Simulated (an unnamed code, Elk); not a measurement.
# How settings move the results for Nb

```
CELL_PARAMETERS angstrom
-1.66395 1.66395 1.66395
1.66395 -1.66395 1.66395
1.66395 1.66395 -1.66395
ATOMIC_POSITIONS crystal
Nb 0.00000 0.00000 0.00000
```

The cell is COD entry 4111969, as deposited and not checked against the literature; nothing was relaxed. It differs from other determinations.

Sphere radii of the base run: Nb 2.51 bohr.

These are results of DFT, PBE, all-electron APW+lo, Dirac cores, scalar-relativistic bands (Elk 11.2.3 with local patches), not measurements.

The runs use a Γ-centred 14×14×14 k mesh, Fermi–Dirac smearing of 0.0544 eV, R·Kmax = 8 on the mean sphere radius, lmax = 10, no spin polarisation; the unnamed code's LAPW agrees with Elk's plain run of this crystal in finding no gap (where the two part, Elk's levels and gaps are left out). One setting is then changed at a time.

| lmaxo | free energy less the base's (meV/atom) | Nb 1s below the Fermi level (eV) | charge in the sphere of Nb (e) | loops | basis size at Γ |
| --- | --- | --- | --- | --- | --- |
| 7 (base) | 0.0 | 18795.92 | 39.030 | 16 | 97 |
| 4 | 0.9 | 18795.93 | 39.031 | 16 | 97 |
| 5 | 1.1 | 18795.93 | 39.032 | 16 | 97 |
| 9 | 0.0 | 18795.92 | 39.030 | 16 | 97 |

Wall-clock: unnamed code, 8.2 s, on one thread (processor not recorded). The unnamed code was a development build.
